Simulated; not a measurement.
Na2CS3: do the settings matter for the field gradients?

Cell: a Materials Project structure (computed, not necessarily an observed phase), its atoms then relaxed with r2SCAN in this cell.

Space group C2/c (No. 15); a = 10.1643, b = 6.3951, c = 8.6287 Å, β = 107.22°.

```
site  Wyckoff  site symmetry       x       y       z
  Na       8f              1  0.6285  0.2046  0.6079
   C       4e              2  0.5000  0.5950  0.7500
  S7       4e              2  0.5000  0.8645  0.7500
  S9       8f              1  0.8692  0.9586  0.6157
```

One atom of each set is listed; the run and its k-mesh use a cell of 12 atoms with edges of 6.00, 6.00, 8.63 Å.

Reference run. The numbers come from a DFT calculation (r2SCAN, plane waves and PAW, scalar-relativistic, 500 eV cutoff, Γ-centred 5×5×4 k-points, Fermi–Dirac smearing 0.02 eV).

(1) The input is changed as follows: `total_charge`: not typed → 1. What happens to V_zz (10²¹ V/m²) and η?

## Answers

(1) 

```tsv
site	V_zz reference	η reference	V_zz changed	η changed
Na	0.47	0.73	0.45	0.55
C	3.38	0.08	3.38	0.11
S7	18.95	0.83	15.30	0.10
S9	18.72	0.81	16.26	0.35
```

The largest change of V_zz is on S7, from 18.95 to 15.30. In per cent, |V_zz| changes by 0 on C, -19 to -13 on S (all sites that start above 2). Where |V_zz| stays above 0.1, η moves most on S7, from 0.83 to 0.10. The changed cell holds a charge of +1 on a uniform background, so it isn't the neutral crystal. It has an odd number of electrons and no spin polarisation, so the extra carrier is shared by both spins and spread out, where a real one carries spin and can localise. At these positions, which the reference run relaxed to, the changed run has forces up to 0.4 eV/Å, so its atoms aren't at their own equilibrium. The gap no longer holds the Fermi energy in the changed run, so its gradients also hang on the k-mesh and the smearing.

Timing: of two timed runs behind this (inputs of 12 atoms), the shorter took 28 s of wall time and the longer 57 s, on 4 threads of Arm Neoverse V1. Launch command: `dft run input.yaml --threads 4 --pin off --max-ram 8192MiB --backend cpu --events-out ev --progress --plain --runs-dir out`. The hosts were shared, and the program was a development build.
